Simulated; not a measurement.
All numbers below come from DFT PBE, scalar-relativistic, plane waves, PAW. All cells share a 420 eV cutoff and Γ-centred k meshes spaced at most about 0.3 Å⁻¹ (about 0.25 or finer for metals, 2π included). No spin polarisation in the final relaxations.

Temperature and zero-point effects are left out.

Two relaxed structures of Nb4C3:

1.

```cif
data_structure
_symmetry_space_group_name_H-M 'R-3m:H'
_symmetry_Int_Tables_number 166
_cell_length_a 3.1488
_cell_length_b 3.1488
_cell_length_c 30.6881
_cell_angle_alpha 90.000
_cell_angle_beta 90.000
_cell_angle_gamma 120.000
_cell_volume 263.51
loop_
_atom_site_label
_atom_site_type_symbol
_atom_site_symmetry_multiplicity
_atom_site_Wyckoff_symbol
_atom_site_fract_x
_atom_site_fract_y
_atom_site_fract_z
_atom_site_occupancy
Nb1 Nb 6 c 0.66667 0.33333 0.71031 1
Nb2 Nb 6 c 0.33333 0.66667 0.79093 1
C1 C 6 c 0.33333 0.66667 0.91409 1
C2 C 3 a 0.00000 0.00000 0.00000 1
```

2.

```cif
data_structure
_symmetry_space_group_name_H-M 'Pm-3m'
_symmetry_Int_Tables_number 221
_cell_length_a 4.4509
_cell_length_b 4.4509
_cell_length_c 4.4509
_cell_angle_alpha 90.000
_cell_angle_beta 90.000
_cell_angle_gamma 90.000
_cell_volume 88.18
loop_
_atom_site_label
_atom_site_type_symbol
_atom_site_symmetry_multiplicity
_atom_site_Wyckoff_symbol
_atom_site_fract_x
_atom_site_fract_y
_atom_site_fract_z
_atom_site_occupancy
Nb1 Nb 3 d 0.00000 0.50000 0.00000 1
Nb2 Nb 1 b 0.50000 0.50000 0.50000 1
C1 C 3 c 0.50000 0.00000 0.50000 1
```

Question: Which would you expect to be lower, and how large is the difference?

Answer: Cell 1 is lower, by 117 meV/atom. Cell 1 has space group R-3m (No. 166), 12.5 Å³/atom and no gap on its mesh; cell 2 has space group Pm-3m (No. 221), 12.6 Å³/atom and no gap. Counting C atoms around Nb (those within 1.25 times the shortest such distance or 1.15 times the sum of covalent radii; a slash parts the counts of unlike sites), cell 1 has Nb 3/6 and cell 2 has Nb 4/6. In cell 1, Nb on its first site is surrounded by 6 C at 2.23–2.26 Å; Nb on its second site is surrounded by 3 C at 2.17 Å; around C on a site of symmetry 3m lie 6 Nb at 2.17–2.23 Å; 1 more site not described. In cell 2, around Nb on a site of symmetry 4/mmm lie 4 C at 2.23 Å; Nb on a site of symmetry m-3m is surrounded by 6 C at 2.23 Å; C has 6 Nb at 2.23 Å. Origin: cell 1 is a Materials Project cell, relaxed; cell 2 is a Materials Project cell, relaxed.

Of two of the runs behind this (PBE cell relaxation; inputs of 7 atoms), the shorter needed 23 s of wall time and the longer 2.9 min, on one thread of AMD EPYC 7R43 (Zen 3). Launch command: `dft run input.yaml --threads 1 --pin off --max-ram 2560MiB --backend cpu --events-out ev --progress --plain --runs-dir out`. The hosts were shared, and the program was a development build.
